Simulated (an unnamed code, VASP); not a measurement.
# Two plane-wave programs on Cr

```
Cr
1.0
    -1.44195    1.44195    1.49963
     1.44195   -1.44195    1.49963
     1.44195    1.44195   -1.49963
Cr
1
Direct
  0.00000 0.00000 0.00000
```

Change from the starting cell: strain +0.000 along x and y, +0.040 along z, atoms carried along.

Alike in both runs: task single point; functional PBE; k mesh 24 × 24 × 24; occupations gaussian, width 0.15 eV; no spin polarisation.

|  | VASP | unnamed code |
| --- | --- | --- |
| version | VASP 6.6.1 | unnamed code |
| potentials or method | VASP PAW PBE potentials, release 64 (Cr_pv) | scalar-relativistic, plane waves, PAW |
| plane-wave cutoff (eV) | 520 | 420 |
| valence electrons in the cell | 12 | 14 |

```csv
,VASP,unnamed code,unnamed code less VASP
gap on the k mesh at the Fermi level (eV),none,none,-
pressure (GPa),-16.9,-16.6,+0.35
largest component of the traceless stress (GPa),7.36,7.41,+0.056
```

A gap of «none» marks a metal or a gap that the smearing closes. With one functional, cell and mesh, what is left measures potentials, basis and numerics. The two sets of potentials don't hold the same shells in valence.

Caveats: so large a pressure means that the cell lies far from this level's equilibrium, or that cutoff or potentials fall short (VASP); the run has no spin polarisation. Spin polarisation is off, so any magnetic state and its effect on volume and gap are missing.

Run times:

|  | VASP | unnamed code |
| --- | --- | --- |
| wall time | not given | 6.4 s |
| run on | 1 core | 1 thread |
| processor | Intel Xeon 6975P-C (Granite Rapids) | Arm Neoverse V2 |
| launch command | `mpirun -np 1 vasp_std > vasp.out` | `dft run input.yaml --threads 1 --pin off --max-ram 2560MiB --backend cpu --events-out ev --progress --plain --runs-dir out` |

Each run was timed once on a host shared with other jobs, which can slow it. A run may also have computed things that aren't shown. The unnamed code was a development build.
